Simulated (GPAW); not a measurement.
Runs of GPAW 26.7.0 on Li. It takes space group Im-3m (No. 229, cubic). Conventional cell: a = 3.509 Å, b = 3.509 Å, c = 3.509 Å, α = 90.00°, β = 90.00°, γ = 90.00°. Around Li (site symmetry m-3m) lie 8 Li at 3.04 Å. 

```tsv
task	level	potentials or basis	cell	k mesh	cutoff (eV)	smearing	band path	band points	convergence	supercell	supercell k mesh	grid spacing	gap on the mesh (eV)	pressure (GPa)	relaxed volume (Å³/atom)
band structure	PBEint	PAW data sets generated in the run's folder for this functional, pw	as given	11 × 11 × 11	800	fermi-dirac 0.05 eV	GHNGPH,PN	60	-	-	-	-	-	(a)	-
phonons	RPBE+D3(BJ)	the program's PAW data sets (release 1.2.1) made for this functional, lcao:dzp	as given	11 × 11 × 11	-	fermi-dirac 0.05 eV	GHNGPH,PN	-	density=1e-06	2 × 2 × 2	6 × 6 × 6	0.16 Å	none	-	-
band structure	LDA	PAW data sets generated in the run's folder for this functional, pw	as given	11 × 11 × 11	800	fermi-dirac 0.05 eV	GHNGPH,PN	60	-	-	-	-	-	-1.5	-
relaxation of cell and atoms	PBE+D3(BJ)	GPAW PAW data sets (gpaw-data 1.2.1), pw	relaxed	11 × 11 × 11	800	fermi-dirac 0.05 eV	-	-	density=1e-05 forces=0.0001	-	-	-	none	0.0	18.44
band structure	PBE	PAW data sets generated in the run's folder for this functional, pw	as given	11 × 11 × 11	800	fermi-dirac 0.05 eV	GHNGPH,PN	80	-	-	-	-	-	-0.8	-
single point	PBE	GPAW PAW data sets (gpaw-data 1.2.1), pw	as given	11 × 11 × 11	800	gaussian 0.027 eV	-	-	-	-	-	-	none	-0.8	-
relaxation of cell and atoms	PBEsol+D4	PAW data sets generated in the run's folder for this functional, pw	relaxed	11 × 11 × 11	800	fermi-dirac 0.05 eV	-	-	density=1e-05 forces=0.0001	-	-	-	none	0.0	20.09
single point	LDA	the program's PAW data sets (release 1.2.1) made for this functional, pw	as given	11 × 11 × 11	800	gaussian 0.05 eV	-	-	-	-	-	-	none	-1.5	-
qha	BP86+D3(BJ)	PAW data sets generated in the run's folder for this functional, pw	relaxed	8 × 8 × 8	680	fermi-dirac 0.05 eV	-	-	density=1e-06 eigenstates=1e-09	2 × 2 × 2	4 × 4 × 4	-	none	0.0	-
single point	PBE	GPAW PAW data sets (gpaw-data 1.2.1), pw	as given	11 × 11 × 11	800	gaussian 0.024 eV	-	-	-	-	-	-	none	-0.8	-
single point	PBE	GPAW PAW data sets (gpaw-data 1.2.1), pw	as given	11 × 11 × 11	800	gaussian 0.013 eV	-	-	-	-	-	-	none	-0.8	-
single point	PBE	GPAW PAW data sets (gpaw-data 1.2.1), pw	as given	11 × 11 × 11	800	gaussian 0.026 eV	-	-	-	-	-	-	none	-0.8	-
```

Alike in all rows: no spin polarisation.

Question: Estimate the missing entries.

Answer: (a) -0.5.

Caveats: pairwise dispersion overbinds metals, which lowers pressure and volume (some runs); the real-space grid changes only in steps as the cell moves (some runs); phonon bands are interpolated from a small supercell (some runs); the basis of atomic orbitals isn't converged, which shifts pressures, moduli and gaps (some runs); the volume moved by -15 % from the deposited cell, more than functionals usually miss (some runs); the cutoff is short for stress and forces, so pressures can be off by a GPa or more (some runs).

A k mesh can miss the band edges.

A gap of «none» marks a metal or a gap under the smearing width.

Not every run made on this cell is shown here.

Cost: 12 timed runs behind this needed 4.1 s to 7 min of wall time each (median 9.7 s), on one thread of various AMD EPYC and Arm Neoverse processors. For example: LDA single point, 4.1 s; PBE single point (4 runs), 4.4 to 4.5 s each; PBEint band structure, 9.8 s; PBE band structure, 12 s; PBE+D3(BJ) cell relaxation, 17 s; RPBE+D3(BJ) phonon run, 7 min. Each time covers all that its run computed. The hosts were shared with other jobs, which can slow a run.
